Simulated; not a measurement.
Geometry optimisation: input, command and trajectory.

```yaml
crystal:
  lattice:
    - [8.1434691428, -3.0219748428, 0.0]
    - [8.1434691428, 3.0219748428, 0.0]
    - [0.0, 0.0, 6.0741890716]
  atoms:
    - { symbol: Co, position: [0.4190375229, 0.4190375229, 0.0] }
    - { symbol: Co, position: [0.9190375229, 0.9190375229, 0.5] }
    - { symbol: Co, position: [0.5809624771, 0.5809624771, 0.0] }
    - { symbol: Co, position: [0.0809624771, 0.0809624771, 0.5] }
    - { symbol: Sn, position: [0.836444727, 0.163555273, 0.1636340329] }
    - { symbol: Sn, position: [0.336444727, 0.663555273, 0.3363659671] }
    - { symbol: Sn, position: [0.663555273, 0.336444727, 0.6636340329] }
    - { symbol: Sn, position: [0.163555273, 0.836444727, 0.8363659671] }
    - { symbol: Sn, position: [0.0130906322, 0.6538444458, 0.1762598339] }
    - { symbol: Sn, position: [0.5130906322, 0.1538444458, 0.3237401661] }
    - { symbol: Sn, position: [0.1538444458, 0.5130906322, 0.6762598339] }
    - { symbol: Sn, position: [0.6538444458, 0.0130906322, 0.8237401661] }
    - { symbol: Sn, position: [0.3461555542, 0.9869093678, 0.1762598339] }
    - { symbol: Sn, position: [0.8461555542, 0.4869093678, 0.3237401661] }
    - { symbol: Sn, position: [0.4869093678, 0.8461555542, 0.6762598339] }
    - { symbol: Sn, position: [0.9869093678, 0.3461555542, 0.8237401661] }
basis:
  ecutwfc: 420
kpoints:
  mp_grid: { grid: [6, 6, 6] }
hamiltonian:
  xc: pbe
scf:
  occupations: { method: gaussian, width: 0.1 }
output:
  forces: true
  stress: true
  eigenvalues: true
relax:
  adjacent_minimum: "off"
  f_tol: 0.01
  max_steps: 30
  cell: { stress_tol: 0.1, fix: [volume] }
```

```bash
dft run input.yaml --threads 4 --pin off --max-ram 10240MiB --backend cpu --events-out ev --progress --plain --runs-dir out
```

Computed with an electronic-structure code, DFT PBE, scalar-relativistic, plane waves, PAW.

The volume is held at 0.88 times that of the relaxed cell.

Of 4 frames 3 are shown, positions in Å and forces in eV/Å; the SCF threshold varies from step to step. Steps run on the plane waves of an earlier cell, with a Pulay correction in the pressure. The basis is chosen afresh for the last frame, the zero of the energies, and at times for earlier ones too; energy and pressure step there, also at an unchanged geometry. The mark taken_back stands on steps that the optimiser undid. Spin polarisation was left out; whether the Co atoms would carry moments isn't shown by this run.

```xyz
16
Lattice="8.1435 -3.0220 0.0000 8.1435 3.0220 0.0000 0.0000 0.0000 6.0742" Properties=species:S:1:pos:R:3:forces:R:3 pbc="T T T" step=1 free_energy_over_end_meV_per_atom=0.34 pressure_GPa=13.50
Co    6.8248    0.0000    0.0000   -0.0548    0.0000    0.0000
Co   14.9683    0.0000    3.0371   -0.0548    0.0000    0.0000
Co    9.4621    0.0000    0.0000    0.0548    0.0000    0.0000
Co    1.3186    0.0000    3.0371    0.0548    0.0000    0.0000
Sn    8.1435   -2.0335    0.9939    0.0000   -0.0240   -0.0195
Sn    8.1435    0.9885    2.0431    0.0000   -0.0240    0.0195
Sn    8.1435   -0.9885    4.0310    0.0000    0.0240   -0.0195
Sn    8.1435    2.0335    5.0802    0.0000    0.0240    0.0195
Sn    5.4312    1.9363    1.0706   -0.0942    0.0266   -0.0308
Sn    5.4312   -1.0856    1.9665   -0.0942    0.0266    0.0308
Sn    5.4312    1.0856    4.1077   -0.0942   -0.0266   -0.0308
Sn    5.4312   -1.9363    5.0036   -0.0942   -0.0266    0.0308
Sn   10.8558    1.9363    1.0706    0.0942    0.0266   -0.0308
Sn   10.8558   -1.0856    1.9665    0.0942    0.0266    0.0308
Sn   10.8558    1.0856    4.1077    0.0942   -0.0266   -0.0308
Sn   10.8558   -1.9363    5.0036    0.0942   -0.0266    0.0308
16
Lattice="8.1155 -3.0272 0.0000 8.1155 3.0272 0.0000 0.0000 0.0000 6.0845" Properties=species:S:1:pos:R:3:forces:R:3 pbc="T T T" step=2 free_energy_over_end_meV_per_atom=1.71 pressure_GPa=13.05 taken_back
Co    6.7858    0.0000    0.0000    0.0276    0.0000    0.0000
Co   14.9013    0.0000    3.0423    0.0276    0.0000    0.0000
Co    9.4451    0.0000    0.0000   -0.0276    0.0000    0.0000
Co    1.3297    0.0000    3.0423   -0.0276    0.0000    0.0000
Sn    8.1155   -2.0367    0.9962    0.0000    0.0353    0.0373
Sn    8.1155    0.9905    2.0460    0.0000    0.0353   -0.0373
Sn    8.1155   -0.9905    4.0385    0.0000   -0.0353    0.0373
Sn    8.1155    2.0367    5.0883    0.0000   -0.0353   -0.0373
Sn    5.3849    1.9521    1.0559    0.3088   -0.0433   -0.0156
Sn    5.3849   -1.0751    1.9863    0.3088   -0.0433    0.0156
Sn    5.3849    1.0751    4.0982    0.3088    0.0433   -0.0156
Sn    5.3849   -1.9521    5.0286    0.3088    0.0433    0.0156
Sn   10.8461    1.9521    1.0559   -0.3088   -0.0433   -0.0156
Sn   10.8461   -1.0751    1.9863   -0.3088   -0.0433    0.0156
Sn   10.8461    1.0751    4.0982   -0.3088    0.0433   -0.0156
Sn   10.8461   -1.9521    5.0286   -0.3088    0.0433    0.0156
16
Lattice="8.1298 -3.0237 0.0000 8.1298 3.0237 0.0000 0.0000 0.0000 6.0810" Properties=species:S:1:pos:R:3:forces:R:3 pbc="T T T" step=4 free_energy_over_end_meV_per_atom=0.00 pressure_GPa=13.33
Co    6.8072    0.0000    0.0000   -0.0065    0.0000    0.0000
Co   14.9370    0.0000    3.0405   -0.0065    0.0000    0.0000
Co    9.4523    0.0000    0.0000    0.0065    0.0000    0.0000
Co    1.3225    0.0000    3.0405    0.0065    0.0000    0.0000
Sn    8.1298   -2.0350    0.9954    0.0000    0.0037    0.0038
Sn    8.1298    0.9887    2.0450    0.0000    0.0037   -0.0038
Sn    8.1298   -0.9887    4.0359    0.0000   -0.0037    0.0038
Sn    8.1298    2.0350    5.0855    0.0000   -0.0037   -0.0038
Sn    5.4151    1.9448    1.0626   -0.0032   -0.0084   -0.0047
Sn    5.4151   -1.0789    1.9779   -0.0032   -0.0084    0.0047
Sn    5.4151    1.0789    4.1031   -0.0032    0.0084   -0.0047
Sn    5.4151   -1.9448    5.0183   -0.0032    0.0084    0.0047
Sn   10.8444    1.9448    1.0626    0.0032   -0.0084   -0.0047
Sn   10.8444   -1.0789    1.9779    0.0032   -0.0084    0.0047
Sn   10.8444    1.0789    4.1031    0.0032    0.0084   -0.0047
Sn   10.8444   -1.9448    5.0183    0.0032    0.0084    0.0047
```

Time: 3 min on 4 threads of Intel(R) Xeon(R) Processor @ 2.70GHz, with other jobs on the host, peak memory 2.2 GiB.